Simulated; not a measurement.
**What settings do to one calculation: wurtzite alloy of GaN and AlN (4 of 8 Ga sites exchanged), 16 atoms with displaced atoms**

unnamed code (PAW, plane waves), atoms fixed. The base input:

```yaml
crystal:
  lattice:
    - [6.304833, 0.000000, 0.000000]
    - [0.000000, 5.460146, 0.000000]
    - [0.000000, 0.000000, 5.096699]
  atoms:
    - { symbol: Al, position: [0.254802, 0.206255, 0.519463] }
    - { symbol: Al, position: [0.989391, 0.683036, 0.462007] }
    - { symbol: Al, position: [0.496950, 0.671917, 0.502456] }
    - { symbol: Al, position: [0.235778, 0.831340, 0.986805] }
    - { symbol: Ga, position: [0.758730, 0.139461, 0.495078] }
    - { symbol: Ga, position: [0.983100, 0.315307, 0.007959] }
    - { symbol: Ga, position: [0.508038, 0.346935, 0.951680] }
    - { symbol: Ga, position: [0.763654, 0.848767, 0.014286] }
    - { symbol: N, position: [0.051970, 0.312248, 0.389055] }
    - { symbol: N, position: [0.497390, 0.352188, 0.401447] }
    - { symbol: N, position: [0.260533, 0.838181, 0.374661] }
    - { symbol: N, position: [0.755931, 0.840514, 0.377813] }
    - { symbol: N, position: [0.275593, 0.139667, 0.890580] }
    - { symbol: N, position: [0.998386, 0.657261, 0.856259] }
    - { symbol: N, position: [0.729232, 0.160082, 0.864818] }
    - { symbol: N, position: [0.473000, 0.686837, 0.863225] }
kpoints:
  mp_grid: { grid: [2, 2, 2], shift: [0.5, 0.5, 0.5] }
hamiltonian:
  xc: pbesol
scf:
  occupations: { method: fermi_dirac, width: 0.01 }
output:
  forces: true
  eigenvalues: true
  stress: true
  populations: true
```

Command:

```sh
dft run in.yaml --threads 7 --pin off --max-ram 13300MiB --runs-dir r --events-out ev --progress --plain
```

It converged in 8 iterations and 1.2 s of wall time on 7 threads of a Neoverse-V2 processor, on a host shared with other runs; peak host memory 0.68 GiB; largest force component 11.30 eV/Å, pressure 7.55 GPa. The cutoff was the default, 420 eV. The base isn't a converged reference: it has few k points, and its atoms are unrelaxed, some of them close together. Each run below changes the keys shown and caps the iterations.

```
run                                                           changed         ending  iterations  free energy less the base (meV per atom)  rms change of forces (eV/Å)  change of pressure (GPa)  wall time (s, shared host)
  1                                       ecutwfc 550 eV, max_iter 80      converged           8                                      -3.0                        0.002                     -0.01                     1.1 CPU
  2   ecutwfc 240 eV, max_iter 60, k points a 3×3×3 mesh centred on Γ      converged           9                                    1204.5                        0.492                      6.07                     1.3 CPU
  3                                        dispersion d4, max_iter 90      converged           8                                other zero                        0.011                     -2.86                     1.1 CPU
  4                                        dispersion d4, max_iter 90      converged           8                                other zero                        0.011                     -2.86                     1.1 CPU
  5  ecutrho_ratio 3, dr2_threshold 0.01, ecutwfc 480 eV, max_iter 60      converged           6                                      -2.8                        0.002                      0.00                       1 CPU
  6                                 dr2_threshold 0.0001, max_iter 60      converged           6                                       0.0                        0.000                      0.00                     0.9 CPU
  7                                                        max_iter 2  not converged           –                                         –                            –                         –                           –
  8                    dr2_threshold 0.01, dispersion d4, max_iter 70      converged           6                                other zero                        0.011                     -2.86                     1.1 CPU
  9                  dispersion d3bjatm, ecutrho_ratio 2, max_iter 90      converged           8                                other zero                        0.007                     -2.31                       1 CPU
 10                                    dispersion rvv10, max_iter 100        refused           –                                         –                            –                         –                           –
```

«Other zero»: another functional, charge or dispersion term moves the zero of energy, so the difference says nothing of accuracy.

Q: Which changes leave the result alone, and which of the same physical model moves the forces most?

A: The forces move by under 0.002 eV/Å in runs 1, 5, 6. Run 2 (ecutwfc 240 eV, max_iter 60, k points a 3×3×3 mesh centred on Γ) moves them most among the runs with the same functional, charge and dispersion term, by 0.492 eV/Å.

Q: Why did some runs give no result?

A: - run 7: did not converge after 2 iterations: dr2 = 4.01e-2 (threshold 1.00e-7), under the density mixer `msr1`, which `scf.mixing.algorithm: auto` chose by the deck's other keys (type `scf.mixing.algorithm: msr1` to keep it);
- run 10: inconsistent input (hamiltonian.dispersion, hamiltonian.xc): `dispersion: rvv10` has no transferable b for PBE exchange — Sabatini et al. (2013) fitted b=6.3 to rPW86, and the PBE refits of Peng & Perdew (2017) are task-dependent (b=6.6 S22 / b=10.0 layered). …
